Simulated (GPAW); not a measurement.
# TaO2 (P4_2/mnm) in GPAW: single point with PBEsol

Aim: the single point of TaO2 with PBEsol.

Everything below comes from runs of GPAW 26.7.0. Logs are shortened: lines on timing, memory, paths and dates and some standing lists are left out, and cuts for length are marked. The log counts tension as positive stress, the text compression.

### Step 1. Starting point

The structure is tetragonal, space group P4_2/mnm (No. 136). The conventional cell has a = 5.007 Å, b = 5.007 Å, c = 2.876 Å, α = 90.00°, β = 90.00°, γ = 90.00°. Ta (site symmetry mmm) has 6 O at 2.02 to 2.09 Å as nearest neighbours. O (site symmetry m2m) has 3 Ta at 2.02 to 2.09 Å as nearest neighbours.

The cell comes from a database or a generator and needn't be the stable form of this composition.

### Step 2. Single point, PBEsol

run.py reads:

```python
from ase import Atoms
from ase.dft.bandgap import bandgap
from ase.io import write
from ase.units import GPa
from gpaw import GPAW, PW, setup_paths

setup_paths.insert(0, '.')

atoms = Atoms(['Ta', 'Ta', 'O', 'O', 'O', 'O'],
              cell=[[5.007146, 0.0, 0.0],
                    [0.0, 5.007146, 0.0],
                    [0.0, 0.0, 2.876101]],
              scaled_positions=[[0.5, 0.5, 0.0],
                                [0.0, 0.0, 0.5],
                                [0.785276, 0.785276, 0.0],
                                [0.214724, 0.214724, 0.0],
                                [0.285276, 0.714724, 0.5],
                                [0.714724, 0.285276, 0.5]],
              pbc=True)

calc = GPAW(mode=PW(600),
            xc='PBEsol',
            kpts={'size': (5, 5, 7), 'gamma': True},
            occupations={'name': 'fermi-dirac', 'width': 0.05},
            nbands=45,
            maxiter=120,
            txt='gpaw.txt')
atoms.calc = calc
energy = atoms.get_potential_energy()
forces = atoms.get_forces()
stress = atoms.get_stress()
calc.write('gs.gpw')
write('result.traj', atoms)
print(f'Energy: {energy:.6f} eV')
print('Forces (eV/A):')
print(forces.round(4))
print('Stress (GPa):', (stress / GPa).round(3))
print('Fermi level:', round(calc.get_fermi_level(), 4), 'eV')
print(f'Gap: {bandgap(calc)[0]:.4f} eV, direct: {bandgap(calc, direct=True)[0]:.4f} eV')
```

Potentials or basis: PAW data sets generated in the run's folder for this functional, pw.

Run with:

```console
$ gpaw-setup -f PBEsol O Ta
$ OMP_NUM_THREADS=1 python run.py
```

gpaw.txt:

```text
__  _  _
 | _ |_)|_||  |
 |__||  | ||/\| - 26.7.0

Input parameters:
  mode=PW(ecut=600.0),
  kpts=MonkhorstPack(size=(5, 5, 7), gamma=True),
  maxiter=120,
  nbands=45,
  occupations=Occupations(name='fermi-dirac', width=0.05),
  xc=XC(name='PBEsol')

Diagonalizing LCAO Hamiltonian
Converting LCAO to pw mode
    .-----------.
   /|           |
  / |           |
 *  |  O        |
 |  .-----O-----.
 Ta/     Ta  O /
 |/ O         /
 *-----------*

Atoms  # Å, Bohr magnetons
|   | symbol |        x |        y |        z |    initial magnetic moments |
|---|--------|----------|----------|----------|-----------------------------|
| 0 |     Ta | 2.503573 | 2.503573 | 0.000000 | ( 0.0000,  0.0000,  0.0000) |
| 1 |     Ta | 0.000000 | 0.000000 | 1.438050 | ( 0.0000,  0.0000,  0.0000) |
| 2 |      O | 3.931992 | 3.931992 | 0.000000 | ( 0.0000,  0.0000,  0.0000) |
| 3 |      O | 1.075154 | 1.075154 | 0.000000 | ( 0.0000,  0.0000,  0.0000) |
| 4 |      O | 1.428419 | 3.578727 | 1.438050 | ( 0.0000,  0.0000,  0.0000) |
| 5 |      O | 3.578727 | 1.428419 | 1.438050 | ( 0.0000,  0.0000,  0.0000) |

Unit cell  # Å
| periodic |        x |        y |        z |  lengths |    angles |
|----------|----------|----------|----------|----------|-----------|
|      yes | 5.007146 | 0.000000 | 0.000000 | 5.007146 | 90.000000 |
|      yes | 0.000000 | 5.007146 | 0.000000 | 5.007146 | 90.000000 |
|      yes | 0.000000 | 0.000000 | 2.876101 | 2.876101 | 90.000000 |

Number of symmetries: 8
Symmetry operations  # r_c * U_cc + t_c -> r_c
|   | kind |            matrix            |
|---|------|------------------------------|
| 0 |  E   |  1, 0, 0,  0, 1, 0,  0, 0, 1 |
| 1 |  σ   |  1, 0, 0,  0, 1, 0,  0, 0,-1 |
| 2 |  σ   |  0, 1, 0,  1, 0, 0,  0, 0, 1 |
| 3 |  C2  |  0, 1, 0,  1, 0, 0,  0, 0,-1 |
| 4 |  σ   |  0,-1, 0, -1, 0, 0,  0, 0, 1 |
| 5 |  C2  |  0,-1, 0, -1, 0, 0,  0, 0,-1 |
| 6 |  C2  | -1, 0, 0,  0,-1, 0,  0, 0, 1 |
| 7 |  i   | -1, 0, 0,  0,-1, 0,  0, 0,-1 |

BZ-sampling:
  Number of BZ points: 175
  Number of IBZ points: 36

  Monkhorst-Pack size: [5, 5, 7]
  Monkhorst-Pack shift: [0, 0, 0]

K-points  # in reciprocal-cell coordinates
|     |                                coordinates |     weight |
|-----|--------------------------------------------|------------|
|   0 | (  0.00000000,   0.00000000,   0.00000000) | 0.00571429 |
|   1 | (  0.00000000,   0.00000000,   0.14285714) | 0.01142857 |
|   2 | (  0.00000000,   0.00000000,   0.28571429) | 0.01142857 |
|   3 | (  0.00000000,   0.00000000,   0.42857143) | 0.01142857 |
|   4 | (  0.20000000,  -0.20000000,   0.00000000) | 0.01142857 |
|   5 | (  0.20000000,  -0.20000000,   0.14285714) | 0.02285714 |
|   6 | (  0.20000000,  -0.20000000,   0.28571429) | 0.02285714 |
|   7 | (  0.20000000,  -0.20000000,   0.42857143) | 0.02285714 |
|   8 | (  0.20000000,   0.00000000,   0.00000000) | 0.02285714 |
|   9 | (  0.20000000,   0.00000000,   0.14285714) | 0.04571429 |
| ... |                                            |            |
|  35 | (  0.40000000,   0.40000000,   0.42857143) | 0.02285714 |

Plane wave coefficients: 2425
Cutoff: 600.0 eV

Spin-components: 1 (collinear spins)
Bands:           45
Projectors:      32
Spin-degeneracy: 2
Datatype:        complex128

Parallelization:
  kpt:    1
  domain: 1
  band:   1

Density:
  Valence electrons: 50.0
  Components: 1
  Grid points: [30 30 18]
  Charge: 0.0  # |e|

Potential:
  Grid points: [30 30 18]

species:
  Ta:
    name:    Tantalum
    Z:       73.0
    valence: 13
    core:    60
    charge:  0.0  # [|e|]
    compensation charges:
      type: gauss
      rc: 0.42  # [Å]
      lmax: 2
    cutoffs:
      filter: 2.36  # [Å]
      core: 3.45  # [Å]
    projectors
    | kind |    occ | energy [eV] | rcut [Å] |
    |------|--------|-------------|----------|
    |   5s |  2.000 |     -72.818 |    1.365 |
    |   6s |  2.000 |      -5.457 |    1.365 |
    |   5p |  6.000 |     -39.444 |    1.349 |
    |   6p |  0.000 |      -1.369 |    1.349 |
    |   5d |  3.000 |      -3.632 |    1.307 |
    |    d |        |      23.579 |    1.307 |

    Using partial waves for Ta as LCAO basis

  O:
    name:    Oxygen
    Z:       8.0
    valence: 6
    core:    2
    charge:  0.0  # [|e|]
    compensation charges:
      type: gauss
      rc: 0.21  # [Å]
      lmax: 2
    cutoffs:
      filter: 1.17  # [Å]
      core: 0.83  # [Å]
    projectors
    | kind |    occ | energy [eV] | rcut [Å] |
    |------|--------|-------------|----------|
    |   2s |  2.000 |     -23.808 |    0.688 |
    |   2p |  4.000 |      -8.972 |    0.598 |
    |    s |        |       3.404 |    0.688 |
    |    p |        |      18.239 |    0.598 |
    |    d |        |       0.000 |    0.619 |

    Using partial waves for O as LCAO basis

Reference energy: -856228.148364  # eV

eigensolver:
  PPCG
  Converge bands: occupied
  niter=2

density mixing:
  MSR1-Mixer
  Pratt-step length: 0.05
  Maximum mixing coefficient: 0.75
  Old densities: 10
  SVD Regularization: 0.005
  Good broyden scale: 1.0
  Trust region scale: 1.0
  Backstep threshold: 4.0
  History deletion threshold: 6.0
  Fourier metric: weight=20.0, sigma=0.015

occupation numbers:
  Fermi-Dirac:
    width: 0.0500  # eV

poisson solver:
  ecut: 4800.0  # eV

xc functional:
  name: PBEsol with 2 nearest neighbor stencil

convergence criteria:
- Maximum [total energy] change in last 3 cyles: 0.0005 eV / valence electron
- Maximum integral of absolute [dens]ity change: 0.0001 electrons / valence electron
- Maximum integral of absolute [eigenst]ate change: 4e-08 eV^2 / valence electron
maximum number of iterations: 120

SCF iterations
|iter     | |      energy | eigst |  dens |
|---------|-|-------------|-------|-------|
|iter:   1| |  -64.558404 | +0.13 |       |
|iter:   2| |  -62.744713 | -1.81 | -0.86 |
|iter:   3| |  -58.447303 | -1.02 | -0.92 |
|iter:   4| |  -58.402667 | -2.68 | -1.53 |
|iter:   5| |  -58.404067 | -3.11 | -1.77 |
|iter:   6| |  -58.403225c| -4.34 | -2.65 |
|iter:   7| |  -58.402779c| -4.84 | -2.88 |
|iter:   8| |  -58.402632c| -5.59 | -3.09 |
|iter:   9| |  -58.402640c| -7.13 | -3.86 |
|iter:  10| |  -58.402640c| -7.72c| -4.33c|

Converged in 10 steps
Energy contributions relative to reference atoms: (reference = -856228.148364)

Energy contributions:
  Kinetic:          36.201246
  Coulomb:         -46.619900
  Zero:              0.398231
  External:          0.000000
  Xc:              -48.373521
  Entropy:          -0.017392
  Spinorbit:         0.000000
  ----------------------------
  Free energy:     -58.411336
  Extrapolated:    -58.402640

dipole moment: (-18.048255, -18.048255, -26.502566)  # |e|*Ang

Fermi level: 8.910
Eigenvalues  # (at kpt = [0.000, 0.000, 0.000])
| band index |      eig [eV] | occ [0-2] |
|------------|---------------|-----------|
|          0 |       -60.503 |     2.000 |
|        ... |               |           |
|         18 |         3.467 |     2.000 |
|         19 |         4.700 |     2.000 |
|         20 |         5.140 |     2.000 |
|         21 |         5.140 |     2.000 |
|         22 |         5.415 |     2.000 |
|         23 |         5.936 |     2.000 |
[... 8 lines left out ...]
|         32 |        15.000 |     0.000 |
|         33 |        15.000 |     0.000 |
|        ... |               |           |
|         44 |        26.854 |     0.000 |

No gap
No difference between direct/indirect transitions

Forces  # eV/Ang
|        x |        y |       z |
|----------|----------|---------|
|  0.00000 | -0.00000 | 0.00000 |  # Ta   0
|  0.00000 | -0.00000 | 0.00000 |  # Ta   1
|  0.02964 |  0.02964 | 0.00000 |  # O    2
| -0.02964 | -0.02964 | 0.00000 |  # O    3
|  0.02922 | -0.02922 | 0.00000 |  # O    4
| -0.02922 |  0.02922 | 0.00000 |  # O    5

Stress tensor  # eV/Ang^3
|         x |         y |        z |
|-----------|-----------|----------|
|  0.077873 | -0.000006 | 0.000000 |
| -0.000006 |  0.077873 | 0.000000 |
|  0.000000 |  0.000000 | 0.085239 |

# Writing to gs.gpw (mode='')
```

It took 99 s on 1 thread of Arm Neoverse V1, shared host; peak memory 0.24 GiB.

What came out:

| Property | Result |
| --- | --- |
| Free energy | -58.4113 eV |
| Pressure | -12.9 GPa |
| Largest force | 0.042 eV/Å |
| Band gap on the k mesh | none (metal or under the smearing width) |

Forces in eV/Å, atoms in the order of the input:
```
Ta   0.000  0.000  0.000
Ta   0.000  0.000  0.000
O    0.030  0.030  0.000
O   -0.030 -0.030  0.000
O    0.029 -0.029  0.000
O   -0.029  0.029  0.000
```

Stress tensor (GPa, compression positive):
```
-12.48   0.00   0.00
  0.00 -12.48   0.00
  0.00   0.00 -13.66
```

Levels at points of the mesh, in eV from the Fermi level:
| k point | band 23 | band 24 | band 25 | band 26 | band 27 | band 28 | band 29 | band 30 |
| --- | --- | --- | --- | --- | --- | --- | --- | --- |
| (0.00, 0.00, 0.00) | -3.49 | -2.97 | -1.63 | -1.25 | 0.50 | 1.78 | 1.78 | 2.89 |

Caveat: the cutoff is short for stress and forces, so pressures can be off by a GPa or more. The run has no spin-orbit coupling, so splittings on Ta are missing.
